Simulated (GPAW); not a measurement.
Runs of GPAW 26.7.0 on PbF2 (Fluorocronite). Symmetry: Fm-3m, No. 225, cubic system. The conventional cell has a = 5.927 Å, b = 5.927 Å, c = 5.927 Å, α = 90.00°, β = 90.00°, γ = 90.00°. Pb (site symmetry m-3m) is surrounded by 8 F at 2.57 Å. F (site symmetry -43m) is surrounded by 4 Pb at 2.57 Å. 

```csv
task,level,potentials or basis,cell,k mesh,cutoff (eV),smearing,response ecut,maxiter,response k mesh,response bands,kernels,gap on the mesh (eV),pressure (GPa),relaxed volume (Å³/atom)
dielectric tensor,PBE,"GPAW PAW data sets (gpaw-data 1.2.1), pw",as given,6 × 6 × 6,600,fermi-dirac 0.001 eV,80 eV,150,20 × 20 × 20,44,"["RPA", "Bootstrap", "ALDA"]",4.37,-,-
relaxation of cell and atoms,PBEsol+D4,"PAW data sets generated in the run's folder for this functional, pw",relaxed,8 × 8 × 8,800,fermi-dirac 0.05 eV,-,150,-,-,-,4.22,0.0,(a)
relaxation of cell and atoms,PBEsol+D3(BJ)+ATM,"PAW data sets generated in the run's folder for this functional, pw",relaxed,8 × 8 × 8,800,fermi-dirac 0.05 eV,-,150,-,-,-,4.21,0.0,16.53
single point,PBE,"GPAW PAW data sets (gpaw-data 1.2.1), pw",as given,6 × 6 × 6,600,fermi-dirac 0.05 eV,-,120,-,-,-,4.37,(b),-
relaxation of cell and atoms,PBEsol,"PAW data sets generated in the run's folder for this functional, pw",relaxed,8 × 8 × 8,800,fermi-dirac 0.05 eV,-,150,-,-,-,4.22,0.1,16.76
relaxation of cell and atoms,PBEsol+D3,"PAW data sets generated in the run's folder for this functional, pw",relaxed,8 × 8 × 8,800,fermi-dirac 0.05 eV,-,150,-,-,-,4.22,0.2,16.63
relaxation of cell and atoms,PBEsol+D3(BJ),"PAW data sets generated in the run's folder for this functional, pw",relaxed,8 × 8 × 8,800,fermi-dirac 0.05 eV,-,150,-,-,-,4.21,0.0,16.50
```

Alike in all rows: no spin polarisation.

Question: Estimate the missing entries.

Answer: (a) 16.61; (b) 2.4.

Caveats: spin-orbit coupling is left out, which as a rule narrows the gap of such compounds by several tenths of an eV; the real-space grid changes only in steps as the cell moves (some runs); the long-wavelength limit can be off by a per cent or two (some runs); the cutoff is short for stress and forces, so pressures can be off by a GPa or more (some runs).

A k mesh can miss the band edges, and the runs leave out spin-orbit coupling on Pb.

Time and hardware: 7 timed runs behind this (inputs of 3 atoms) took 14 s to 16 min of wall time each (median 2.5 min), on one thread of Arm Neoverse V1. Among them: PBE single point, 14 s; PBEsol+D3 cell relaxation, 1.9 min; PBEsol cell relaxation, 2 min; PBEsol+D3(BJ) cell relaxation, 2.5 min; PBEsol+D4 cell relaxation, 6 min. This isn't a like-for-like benchmark. The hosts were shared with other jobs.
